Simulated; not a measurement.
# LaSb under changes of volume

One of the cells (34.170 Å³/atom); the others are scaled copies at fixed shape and fractional positions:

```
La Sb
1.0
     0.00000    3.24500    3.24500
     3.24500    0.00000    3.24500
     3.24500    3.24500    0.00000
La Sb
1 1
Direct
  0.00000 0.00000 0.00000
  0.50000 0.50000 0.50000
```

| Property | Result |
| --- | --- |
| Program | unnamed code |
| Functional | r2SCAN |
| Potentials or basis | all-electron LAPW, scalar-relativistic |
| Cutoff | 163 eV (chosen from the basis error) |
| Basis error allowed | 0.001 eV/atom |
| k mesh | 7 × 7 × 7 |
| Occupations | fermi-dirac, width 0.05 eV |
| Spin | no spin polarisation |

```tsv
volume (Å³/atom)	energy over the lowest point (meV/atom)	pressure (GPa)
32.120	59.76	6.4
32.803	35.89	4.8
33.487	18.51	3.3
34.170	7.09	2.0
34.853	1.08	0.8
35.537	0.00	-0.3
36.220	?	?
```

Q: What does the run at 36.220 Å³/atom give?

A: Energy over the lowest point 3.36 meV/atom; pressure -1.3 GPa.

Worked out: A Birch-Murnaghan fit of order 3 (a polynomial in V^(-2/3)) to the other rows has its minimum at 35.35 Å³/atom with B0 = V·E''(V) = 56 GPa and B' = 3.7. It gives 3.43 meV/atom at 36.220 Å³/atom, against the run's 3.36, and -dE/dV = -1.3 GPa, against -1.3.

Energies are extrapolated to zero smearing.

Time and hardware: 7 timed runs behind this (r2SCAN single point; inputs of 2 atoms) needed 4.7 to 5.5 s of wall time each (median 5 s), on 2 threads of Arm Neoverse V1. Launch command: `dft run input.yaml --threads 2 --pin off --max-ram 6144MiB --backend cpu --events-out ev --progress --plain --runs-dir out`. The hosts were shared, so the times are rough. The program was a development build.
